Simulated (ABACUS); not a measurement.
TlI under changes of volume

One of the cells (36.991 Å³/atom); the others are scaled copies at fixed shape and fractional positions:

```
CELL_PARAMETERS angstrom
4.19800 0.00000 0.00000
0.00000 4.19800 0.00000
0.00000 0.00000 4.19800
ATOMIC_POSITIONS crystal
Tl 0.00000 0.00000 0.00000
I 0.50000 0.50000 0.50000
```

```yaml
Program: ABACUS 3.10.1
Functional: PBE
Potentials_or_basis: PseudoDojo NC SR 0.4.1 PBE standard
Cutoff: 966 eV
Density_cutoff: 3864 eV
Basis: plane waves
k_mesh: 6 × 6 × 6
Occupations: fermi-dirac, width 0.05 eV
Spin: no spin polarisation
```

| volume (Å³/atom) | energy over the lowest point (meV/atom) | pressure (GPa) | gap on the mesh (eV) |
| --- | --- | --- | --- |
| 34.772 | 35.30 | 2.8 | 1.38 |
| 35.511 | 23.73 | 2.2 | 1.47 |
| 36.251 | 14.79 | 1.7 | 1.54 |
| 36.991 | 8.20 | 1.2 | 1.62 |
| 37.731 | ? | ? | ? |
| 38.471 | 1.01 | 0.4 | 1.75 |
| 39.211 | 0.00 | 0.0 | 1.81 |

Q: What does the run at 37.731 Å³/atom give?

A: Energy over the lowest point 3.68 meV/atom; pressure 0.8 GPa; gap on the mesh 1.69 eV.

Worked out: A Birch-Murnaghan fit of order 3 (a polynomial in V^(-2/3)) to the other rows has its minimum at 39.34 Å³/atom, just outside them, with B0 = V·E''(V) = 16.5 GPa and B' = 5.3. It gives 3.68 meV/atom at 37.731 Å³/atom, against the run's 3.68, and -dE/dV = 0.8 GPa, against 0.8. A straight line through the other rows of the gap, of slope 3.55 eV per unit of ln V, gives 1.68 eV, against the run's 1.69.

Energies are extrapolated to zero smearing.

Caveats: spin-orbit coupling is left out, which as a rule narrows the gap of such compounds by several tenths of an eV.

A mesh can miss the band edges.

Run times: 7 timed runs behind this (PBE equation of state; inputs of 2 atoms) took 3.5 to 5.7 s of wall time each (median 4.4 s), on 4 MPI ranks of Intel Xeon 6975P-C (Granite Rapids). Launch command: `OMP_NUM_THREADS=1 mpirun -np 4 abacus > log`. The hosts were shared with other jobs.
